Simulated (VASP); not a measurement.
# YAs (Fm-3m) in VASP: a series of runs

The runs below take YAs through single point, relaxation of cell and atoms, with PBE.

Everything below comes from runs of VASP 6.6.1. Logs are shortened: lines on timing, memory, paths and dates and some standing lists are left out, and cuts for length are marked.

## 1. The structure

It takes space group Fm-3m (No. 225, cubic). Conventional cell: a = 5.826 Å, b = 5.826 Å, c = 5.826 Å, α = 90.00°, β = 90.00°, γ = 90.00°. Around Y (site symmetry m-3m) lie 6 As at 2.91 Å. Around As (site symmetry m-3m) lie 6 Y at 2.91 Å.

The cell comes from a database or a generator and needn't be the stable form of this composition.

## 2. Single point, PBE

INCAR reads:

```
  PREC = Accurate
  ENCUT = 520
  EDIFF = 1E-6
  ISMEAR = 0
  SIGMA = 0.1
  LREAL = False
  LASPH = True
  NELM = 80
  ALGO = Normal
  ISIF = 2
  LWAVE = False
  LCHARG = False
  GGA = PE
  NBANDS = 15
```

KPOINTS reads:

```
regular mesh
0
Gamma
  16 16 16
```

POSCAR reads:

```
YAs
1.0
    0.0000000000      2.9129381200      2.9129381200
    2.9129381200      0.0000000000      2.9129381200
    2.9129381200      2.9129381200      0.0000000000
Y As
1 1
Direct
    0.0000000000      0.0000000000      0.0000000000
    0.5000000000      0.5000000000      0.5000000000
```

Potentials or basis: VASP PAW PBE potentials, release 64 (Y_sv, As).

Launch:

```
> cat potpaw_PBE.64/Y_sv/POTCAR potpaw_PBE.64/As/POTCAR > POTCAR
> mpirun -np 1 vasp_std > vasp.out
```

OUTCAR:

```text
PREC = Accurate
   ENCUT = 520
   EDIFF = 1E-6
   ISMEAR = 0
   LREAL = False
   LASPH = True
   NELM = 80
   ISIF = 2
   GGA = PE

 ion  position               nearest neighbor table
   1  0.000  0.000  0.000-   2 2.91   2 2.91   2 2.91   2 2.91   2 2.91   2 2.91
   2  0.500  0.500  0.500-   1 2.91   1 2.91   1 2.91   1 2.91   1 2.91   1 2.91

  LATTYP: Found a face centered cubic cell.
 ALAT       =     5.8258762400

  Lattice vectors:

 A1 = (   0.0000000000,   2.9129381200,   2.9129381200)
 A2 = (   2.9129381200,   0.0000000000,   2.9129381200)
 A3 = (   2.9129381200,   2.9129381200,   0.0000000000)

Analysis of symmetry for initial positions (statically):
=====================================================================
 Subroutine PRICEL returns:
 Original cell was already a primitive cell.

 Routine SETGRP: Setting up the symmetry group for a
 face centered cubic supercell.

 Subroutine GETGRP returns: Found 48 space group operations
 (whereof 48 operations were pure point group operations)
 out of a pool of 48 trial point group operations.

The static configuration has the point symmetry O_h .

Analysis of symmetry for dynamics (positions and initial velocities):
=====================================================================
 Subroutine PRICEL returns:
 Original cell was already a primitive cell.

 Routine SETGRP: Setting up the symmetry group for a
 face centered cubic supercell.

 Subroutine GETGRP returns: Found 48 space group operations
 (whereof 48 operations were pure point group operations)
 out of a pool of 48 trial point group operations.

The dynamic configuration has the point symmetry O_h .

 Subroutine INISYM returns: Found 48 space group operations
 (whereof 48 operations are pure point group operations),
 and found     1 'primitive' translations

----------------------------------------------------------------------------------------

                                     Primitive cell

  volume of cell :      49.4338

  direct lattice vectors                    reciprocal lattice vectors
     0.000000000  2.912938120  2.912938120    -0.171647999  0.171647999  0.171647999
     2.912938120  0.000000000  2.912938120     0.171647999 -0.171647999  0.171647999
     2.912938120  2.912938120  0.000000000     0.171647999  0.171647999 -0.171647999

  length of vectors
     4.119516596  4.119516596  4.119516596     0.297303056  0.297303056  0.297303056

[... 85 lines left out ...]
   NFREE  =      0    steps in history (QN), initial steepest desc. (CG)
   ISIF   =      2    stress and relaxation
   ISYM   =      2    0-nonsym 1-usesym 2-fastsym
   POTIM  = 0.5000    time-step for ionic-motion
   TEBEG  =    0.0;   TEEND  =   0.0 temperature during run
   PSTRESS=    0.0 pullay stress
   NELECT =      16.0000    total number of electrons
   NUPDOWN=      -1.0000    fix difference up-down
   EMIN   =  10.00;   EMAX   =-10.00  energy-range for DOS
   EFERMI =   0.00;   METHOD = LEGACY
   ISMEAR =     0;   SIGMA  =   0.10  broadening in eV -4-tet -1-fermi 0-gaus
   EFERMI_NEDOS =   21; number of points for ismear=-14 and -15
   IALGO  =     38    algorithm
   IMIX   =      4    mixing-type and parameters
     AMIX     =   0.40;   BMIX     =  1.00
     AMIX_MAG =   1.60;   BMIX_MAG =  1.00
  volume/ion in A,a.u.               =      24.72       166.80
  Fermi-wavevector in a.u.,A,eV,Ry     =   1.124019  2.124088 17.189848  1.263418
  Thomas-Fermi vector in A             =   2.260688
   LORBIT       =      0    0 simple, 1 ext, 2 COOP (PROOUT), +10 PAW based schemes
   GGA     = PE    functional components
   LHFCALC =     F    Hartree Fock is set to
   AEXX    =    0.0000 exact exchange contribution
   IVDW    =     0    specifies the selected vdW correction
   LEPSILON=     F    determine dielectric tensor
   LRPA    =     F    only Hartree local field effects (RPA)
 non-spin polarized calculation
 Gauss-broadening in eV      SIGMA  =   0.10
  energy-cutoff  :      520.00
  volume of cell :       49.43
 maximum number of plane-waves:      1363
   NGX = 15   NGY = 15   NGZ = 15

 number of electron      16.0000000 magnetization

 Free energy of the ion-electron system (eV)
  ---------------------------------------------------
  ext. energy  EPLUGINS =         0.00000000
  ---------------------------------------------------
  free energy    TOTEN  =       -14.23672058 eV

  energy without entropy =      -14.23553634  energy(sigma->0) =      -14.23612846

 E-fermi :   3.9763     XC(G=0):  -9.9545

 val. band max:        3.9180150392   @ k =   0.5000   0.4375   0.0000
 cond. band min:       3.9894543692   @ k =  -0.0625   0.0625   0.0000
 fundamental gap:      0.0714393300
 Fermi energy:         3.9762953589

 k-point     1 :       0.0000    0.0000    0.0000
  band No.  band energies     occupation
      1     -38.4855      2.00000
      2     -18.4202      2.00000
      3     -18.4202      2.00000
      4     -18.4202      2.00000
      5      -6.9353      2.00000
      6       4.4599      0.00000
      7       4.4599      0.00000
      8       4.4599      0.00000
      9       5.3803      0.00000
     10       5.3803      0.00000
     11       5.3803      0.00000
     12       6.1149      0.00000
     13       6.1149      0.00000
     14       7.5576      0.00000
[... 401 lines left out ...]
      2     -18.4388      2.00000
      3     -18.4250      2.00000
      4     -18.4202      2.00000
      5      -6.8231      2.00000
      6       3.4569      2.00000
      7       3.8120      1.97986
      8       3.9895      0.85237
      9       5.4751      0.00000
     10       5.7656      0.00000
     11       5.7732      0.00000
     12       6.4028      0.00000
     13       7.0375      0.00000
     14       8.3548      0.00000
     15      12.0357      0.00000

 [... further k-points ...]
[... 5 lines left out ...]
  --------------------------------------------------------------------------------------
  -------------------------------------------------------------------------------------
  Total        0.0070345      0.0070345      0.0070345     -0.0000000      0.0000000      0.0000000
  in kB        0.2279928      0.2279928      0.2279928     -0.0000000      0.0000000      0.0000000
  external PRESSURE =       0.2279928 kB  Pullay stress =       0.0000000 kB

 VOLUME and BASIS-vectors are now :
 -----------------------------------------------------------------------------
  energy-cutoff  :      520.00
  volume of cell :       49.43
      direct lattice vectors                 reciprocal lattice vectors
     0.000000000  2.912938120  2.912938120    -0.171647999  0.171647999  0.171647999
     2.912938120  0.000000000  2.912938120     0.171647999 -0.171647999  0.171647999
     2.912938120  2.912938120  0.000000000     0.171647999  0.171647999 -0.171647999

 POSITION                                       TOTAL-FORCE (eV/Angst)
 -----------------------------------------------------------------------------------
      0.00000      0.00000      0.00000        -0.000000     -0.000000      0.000000
      2.91294      2.91294      2.91294         0.000000      0.000000     -0.000000
 -----------------------------------------------------------------------------------
    total drift:                                0.000000     -0.000000     -0.000000

  FREE ENERGIE OF THE ION-ELECTRON SYSTEM (eV)
  ---------------------------------------------------
  free  energy   TOTEN  =       -14.2367205768 eV

  energy  without entropy=      -14.2355363440  energy(sigma->0) =      -14.23612846
```

Wall time 98 s (1 thread of Intel Xeon Platinum 8375C at 2.90GHz (Ice Lake), shared host); peak memory 0.28 GiB.

What came out:

```
Free energy            : -14.2367 eV
Pressure               : 0.0 GPa
Band gap on the k mesh : none (metal or under the smearing width)
```

Levels at points of the mesh, in eV from the Fermi level:
| k point | band 5 | band 6 | band 7 | band 8 | band 9 | band 10 | band 11 | band 12 |
| --- | --- | --- | --- | --- | --- | --- | --- | --- |
| (0.00, 0.00, 0.00) | -10.91 | 0.48 | 0.48 | 0.48 | 1.40 | 1.40 | 1.40 | 2.14 |
| (0.50, 0.00, 0.00) | -9.51 | -4.28 | -1.98 | -1.98 | 3.67 | 3.67 | 3.71 | 4.01 |
| (0.50, 0.50, 0.00) | -9.96 | -2.77 | -0.73 | -0.73 | -0.40 | 3.14 | 4.13 | 4.42 |

## 3. Relaxation of cell and atoms, PBE

INCAR reads:

```
PREC = Accurate ; ENCUT = 600
EDIFF = 1E-6 ; ISMEAR = 0
SIGMA = 0.1 ; LREAL = False
LASPH = True ; NELM = 60
ALGO = Normal ; ISIF = 3
LWAVE = False ; LCHARG = False
GGA = PE ; IBRION = 2
NSW = 100 ; EDIFFG = -0.01
```

KPOINTS reads:

```
Automatic mesh
0
Gamma
  16 16 16
```

POSCAR is that of step 2.

Potentials or basis: VASP PAW PBE potentials, release 64 (Y_sv, As).

Launch:

```
> cat potpaw_PBE.64/Y_sv/POTCAR potpaw_PBE.64/As/POTCAR > POTCAR
> mpirun -np 1 vasp_std > vasp.out
```

Wall time 1.9 min (1 thread of Intel Xeon Platinum 8375C at 2.90GHz (Ice Lake), shared host); peak memory 0.32 GiB.

The run converged. Its results:

| Quantity | Value |
| --- | --- |
| Free energy | -14.2368 eV |
| Pressure after relaxing | 0.0 GPa |
| Band gap on the k mesh | none (metal or under the smearing width) |

Final structure:
```
Y As
1.0
     0.00000    2.91294    2.91294
     2.91294    0.00000    2.91294
     2.91294    2.91294    0.00000
Y As
1 1
Cartesian
  0.0000 0.0000 0.0000
  2.9129 2.9129 2.9129
```

Levels at points of the mesh, in eV from the Fermi level:
```
           k point  band 5  band 6  band 7  band 8  band 9  band 10  band 11  band 12
(0.00, 0.00, 0.00)  -10.91    0.48    0.48    0.48    1.40     1.40     1.40     2.14
(0.50, 0.00, 0.00)   -9.51   -4.28   -1.98   -1.98    3.67     3.67     3.71     4.01
(0.50, 0.50, 0.00)   -9.96   -2.77   -0.73   -0.73   -0.40     3.14     4.13     4.42
```

Caveat: the relaxation stopped at its first step, so nothing moved.

## 4. Single point, PBE

INCAR reads:

```
  ALGO = Normal
  EDIFF = 1E-7
  ENCUT = 520
  GGA = PE
  ISIF = 2
  ISMEAR = 0
  LASPH = T
  LCHARG = T
  LELF = T
  LREAL = F
  LVHAR = T
  LWAVE = F
  NBANDS = 15
  NELM = 80
  PREC = Accurate
  SIGMA = 0.1
```

KPOINTS reads:

```
k-points
0
Gamma
  6 6 6
```

POSCAR is that of step 3.

Launch:

```
> cat potpaw_PBE.64/Y_sv/POTCAR potpaw_PBE.64/As/POTCAR > POTCAR
> mpirun -np 1 vasp_std > vasp.out
```

Run time: 19 s. Hardware: 1 thread of Intel Xeon Platinum 8375C at 2.90GHz (Ice Lake), shared host; peak memory 0.19 GiB.

The run converged. Its results:

```
Free energy            : -14.2321 eV
Pressure               : 0.1 GPa
Band gap on the k mesh : none (metal or under the smearing width)
```

Levels at points of the mesh, in eV from the Fermi level:
| k point | band 4 | band 5 | band 6 | band 7 | band 8 | band 9 | band 10 | band 11 | band 12 | band 13 |
| --- | --- | --- | --- | --- | --- | --- | --- | --- | --- | --- |
| (0.00, 0.00, 0.00) | -22.22 | -10.73 | 0.67 | 0.67 | 0.67 | 1.58 | 1.58 | 1.58 | 2.31 | 2.31 |
| (0.50, 0.00, 0.00) | -22.24 | -9.33 | -4.10 | -1.79 | -1.79 | 3.85 | 3.85 | 3.89 | 4.18 | 7.44 |
| (0.50, 0.50, 0.00) | -22.29 | -9.78 | -2.59 | -0.54 | -0.54 | -0.23 | 3.32 | 4.31 | 4.59 | 4.59 |

## 5. Overview

```tsv
task	cell	k mesh	cutoff (eV)	gap on the mesh (eV)	pressure (GPa)
single point	as given	16 × 16 × 16	520	none	0.0
relaxation of cell and atoms	relaxed	16 × 16 × 16	600	none	0.0
single point	as given	6 × 6 × 6	520	none	0.1
```

Alike in all rows: level PBE; potentials or basis VASP PAW PBE potentials, release 64 (Y_sv, As); no spin polarisation; smearing gaussian 0.1 eV.

Caveats: the relaxation stopped at its first step, so nothing moved (some runs).

Absolute energies hang on the potentials; compare differences alone.
